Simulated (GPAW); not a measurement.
# PtSe2 (Sudovikovite) (P-3m1) in GPAW: notebook, part 2 of 2

GPAW 26.7.0.

### Step 5. Relaxation of cell and atoms, revPBE, target pressure 10 GPa, at which the enthalpy is minimised

Contents of run.py:

```python
from ase.filters import FrechetCellFilter
from ase.io import write
from ase.optimize import BFGS
from ase.spacegroup import crystal
from ase.units import GPa
from gpaw import GPAW, PW

# Pt 1a
# Se 2d
atoms = crystal(['Pt', 'Se'],
                basis=[[0.0, 0.0, 0.0],
                       [0.6666666667, 0.3333333333, 0.75]],
                spacegroup=164, setting=1,  # P-3m1
                cellpar=[3.724, 3.724, 5.062, 90.0, 90.0, 120.0],
                primitive_cell=True)

calc = GPAW(mode=PW(600),
            xc='revPBE',
            kpts={'size': (6, 6, 4), 'gamma': True},
            occupations={'name': 'fermi-dirac', 'width': 0.05},
            nbands=26,
            convergence={'density': 1e-06, 'energy': 1e-06, 'eigenstates': 1e-10},
            maxiter=150,
            txt='gpaw.txt')
atoms.calc = calc
opt = BFGS(FrechetCellFilter(atoms, scalar_pressure=10 * GPa), trajectory='relax.traj', logfile='-')
done = opt.run(fmax=0.02, steps=40)
calc.write('gs.gpw')
write('result.traj', atoms)
print('Converged:', done)
print('Cell:', atoms.cell.cellpar().round(4))
print('Volume:', round(atoms.get_volume(), 4))
print(atoms.get_scaled_positions().round(5))
```

Potentials or basis: the program's PAW data sets (release 1.2.1) made for this functional, pw.

On the command line:

```bash
> OMP_NUM_THREADS=1 python run.py
```

It converged, with:

| Item | Value |
| --- | --- |
| Free energy | -13.1353 eV |
| Relaxed volume | 18.93 Å³/atom |
| Relaxed cell | a = 3.745 Å, b = 3.745 Å, c = 4.674 Å, α = 90.00°, β = 90.00°, γ = 120.00° |
| Space group after relaxing (to 0.05 Å) | P-3m1 (No. 164) |
| Energy change on relaxing (the enthalpy is what falls) | +40.3 meV/atom |
| Ionic steps | 11 |
| Pressure after relaxing | 10.0 GPa |
| Largest force after relaxing | 0.009 eV/Å |
| Band gap on the k mesh | none (metal or under the smearing width) |

Forces on the atoms (eV/Å):
```
Pt   0.000  0.000  0.000
Se   0.000  0.000 -0.009
Se   0.000  0.000  0.009
```

The path:
```
step  energy change (eV)  largest force (eV/Å)  pressure (GPa)  volume (Å³)
   1              0.0000                0.6600            9.32        60.80
   2             -0.0077                0.5647            8.83        60.72
   3              0.0056                0.1711            6.31        59.53
   4              0.0310                0.2266            6.87        58.95
   5              0.1272                0.1744           10.17        57.07
   6              0.1318                0.0646           10.82        56.94
   7              0.1337                0.0805           11.45        56.82
   8              0.1339                0.1676           11.61        56.70
   9              0.1306                0.1460           11.03        56.65
  10              0.1247                0.0579           10.33        56.72
  11              0.1208                0.0085           10.03        56.78
```

Final structure:
```yaml
crystal:
  lattice:
    - [3.74539, 0.00000, 0.00000]
    - [-1.87269, 3.24360, 0.00000]
    - [0.00000, 0.00000, 4.67368]
  atoms:
    - { symbol: Pt, position: [0.00000, 0.00000, 0.00000] }
    - { symbol: Se, position: [0.66667, 0.33333, 0.72663] }
    - { symbol: Se, position: [0.33333, 0.66667, 0.27337] }
```

Levels at points of the mesh, in eV from the Fermi level:
| k point | band 10 | band 11 | band 12 | band 13 | band 14 | band 15 | band 16 | band 17 | band 18 | band 19 |
| --- | --- | --- | --- | --- | --- | --- | --- | --- | --- | --- |
| (0.00, 0.00, 0.00) | -3.87 | -2.52 | -1.00 | -1.00 | 0.87 | 0.87 | 0.92 | 3.26 | 4.43 | 7.32 |
| (0.00, 0.00, 0.50) | -3.95 | -2.96 | -1.91 | -1.91 | -1.69 | 2.45 | 2.45 | 5.15 | 6.57 | 6.57 |
| (0.50, 0.50, 0.00) | -3.97 | -3.59 | -3.38 | -3.31 | -2.96 | 0.47 | 2.70 | 5.32 | 6.36 | 7.06 |
| (0.50, 0.50, 0.50) | -3.43 | -3.41 | -3.11 | -2.54 | -1.05 | 0.41 | 1.58 | 5.02 | 5.33 | 8.01 |

Caveat: the real-space grid changes only in steps as the cell moves. Spin-orbit coupling is left out, which matters for the levels of Pt.

### Step 6. Relaxation of cell and atoms, r2SCAN+D3(BJ)

Contents of run.py:

```python
from ase import Atoms
from ase.calculators.mixing import SumCalculator
from ase.filters import FrechetCellFilter
from ase.io import write
from ase.optimize import BFGS
from dftd3.ase import DFTD3
from gpaw import GPAW, PW

atoms = Atoms(['Pt', 'Se', 'Se'],
              cell=[[3.724, 0.0, 0.0],
                    [-1.862, 3.2250786037, 0.0],
                    [0.0, 0.0, 5.062]],
              scaled_positions=[[0.0, 0.0, 0.0],
                                [0.6666666667, 0.3333333333, 0.75],
                                [0.3333333333, 0.6666666667, 0.25]],
              pbc=True)

calc = GPAW(mode=PW(600),
            xc='MGGA_X_R2SCAN+MGGA_C_R2SCAN',
            kpts={'size': (6, 6, 4), 'gamma': True},
            occupations={'name': 'fermi-dirac', 'width': 0.05},
            nbands=26,
            convergence={'density': 1e-05, 'energy': 1e-05},
            maxiter=150,
            txt='gpaw.txt')
atoms.calc = SumCalculator([calc, DFTD3(method='r2scan', damping='d3bj')])
opt = BFGS(FrechetCellFilter(atoms), trajectory='relax.traj', logfile='-')
done = opt.run(fmax=0.02, steps=100)
calc.write('gs.gpw')
write('result.traj', atoms)
print('Converged:', done)
print('Cell:', atoms.cell.cellpar().round(4))
print('Volume:', round(atoms.get_volume(), 4))
print(atoms.get_scaled_positions().round(5))
```

Potentials or basis: GPAW PAW data sets (gpaw-data 1.2.1), pw.

On the command line:

```bash
> OMP_NUM_THREADS=1 python run.py
```

Hardware: 1 thread of Intel Xeon Platinum 8488C (Sapphire Rapids), shared host.

It converged, with:

```yaml
Free_energy: -49.1613 eV
Relaxed_volume: 20.88 Å³/atom
Relaxed_cell: a = 3.731 Å, b = 3.731 Å, c = 5.197 Å, α = 90.00°, β = 90.00°, γ = 120.00°
Space_group_after_relaxing_to_0.05_Å: P-3m1 (No. 164)
Energy_gained_by_relaxing: 5.6 meV/atom
Ionic_steps: 13
Pressure_after_relaxing: 0.1 GPa
Largest_force_after_relaxing: 0.008 eV/Å
Band_gap_on_the_k_mesh: none (metal or under the smearing width)
Dispersion_energy_per_atom: -0.217 eV
```

Forces in eV/Å, atoms in the order of the input:
```
Pt   0.000  0.000  0.000
Se   0.000  0.000 -0.008
Se   0.000  0.000  0.008
```

Step by step:
```
step  energy change (eV)  largest force (eV/Å)  pressure (GPa)  volume (Å³)
   1              0.0000                0.3675            3.04        60.80
   2             -0.0083                0.2313            1.95        61.13
   3             -0.0142                0.0019            0.11        61.74
   4             -0.0142                0.0116            0.04        61.77
   5             -0.0145                0.0365           -0.12        61.87
   6             -0.0150                0.0607           -0.23        62.01
   7             -0.0159                0.0747           -0.22        62.19
   8             -0.0165                0.0605           -0.05        62.32
   9             -0.0168                0.0345            0.14        62.35
  10             -0.0170                0.0148            0.22        62.37
  11             -0.0172                0.0040            0.24        62.43
  12             -0.0174                0.0131            0.17        62.55
  13             -0.0168                0.0078            0.05        62.65
```

Final structure:
```cif
data_structure
_symmetry_space_group_name_H-M 'P 1'
_symmetry_Int_Tables_number 1
_cell_length_a 3.7310
_cell_length_b 3.7310
_cell_length_c 5.1970
_cell_angle_alpha 90.000
_cell_angle_beta 90.000
_cell_angle_gamma 120.000
_cell_volume 62.65
loop_
_atom_site_label
_atom_site_type_symbol
_atom_site_fract_x
_atom_site_fract_y
_atom_site_fract_z
_atom_site_occupancy
Pt1 Pt 0.00000 0.00000 0.00000 1
Se1 Se 0.66667 0.33333 0.75087 1
Se2 Se 0.33333 0.66667 0.24913 1
```

Levels at points of the mesh, in eV from the Fermi level:
| k point | band 12 | band 13 | band 14 | band 15 | band 16 | band 17 |
| --- | --- | --- | --- | --- | --- | --- |
| (0.00, 0.00, 0.00) | -1.14 | -1.14 | 0.24 | 1.51 | 1.51 | 4.20 |
| (0.00, 0.00, 0.50) | -1.83 | -1.53 | -1.53 | 2.25 | 2.25 | 5.24 |
| (0.50, 0.50, 0.00) | -3.57 | -3.52 | -3.08 | 0.74 | 2.27 | 4.99 |
| (0.50, 0.50, 0.50) | -3.37 | -2.89 | -1.55 | 1.05 | 1.59 | 4.68 |

Caveat: the real-space grid changes only in steps as the cell moves; the PAW data sets were made with another functional, which shifts forces and pressure a little; pairwise dispersion overbinds metals, which lowers pressure and volume.

### Step 7. Summary

```tsv
level	potentials or basis	cell	optimizer	max steps	eigensolver	target pressure	gap on the mesh (eV)	pressure (GPa)	relaxed volume (Å³/atom)	largest force (eV/Å)
revPBE+D4	the program's PAW data sets (release 1.2.1) made for this functional, pw	relaxed	LBFGS	40	-	-	none	0.0	19.38	0.01
BLYP+D3(BJ)	PAW data sets generated in the run's folder for this functional, pw	relaxed	LBFGS	100	davidson	-	none	0.1	20.02	0.01
revPBE	the program's PAW data sets (release 1.2.1) made for this functional, pw	relaxed to 10 GPa	BFGS	40	-	10 GPa	none	10.0	-	0.01
r2SCAN+D3(BJ)	GPAW PAW data sets (gpaw-data 1.2.1), pw	relaxed	BFGS	100	-	-	none	0.1	20.88	0.01
```

Alike in all rows: task relaxation of cell and atoms; no spin polarisation; k mesh 6 × 6 × 4; cutoff (eV) 600; smearing fermi-dirac 0.05 eV.

Caveats: the real-space grid changes only in steps as the cell moves; pairwise dispersion overbinds metals, which lowers pressure and volume (some runs); the PAW data sets were made with another functional, which shifts forces and pressure a little (some runs).

Total energies depend on the potentials used, so only differences within one code and one set of settings carry meaning.
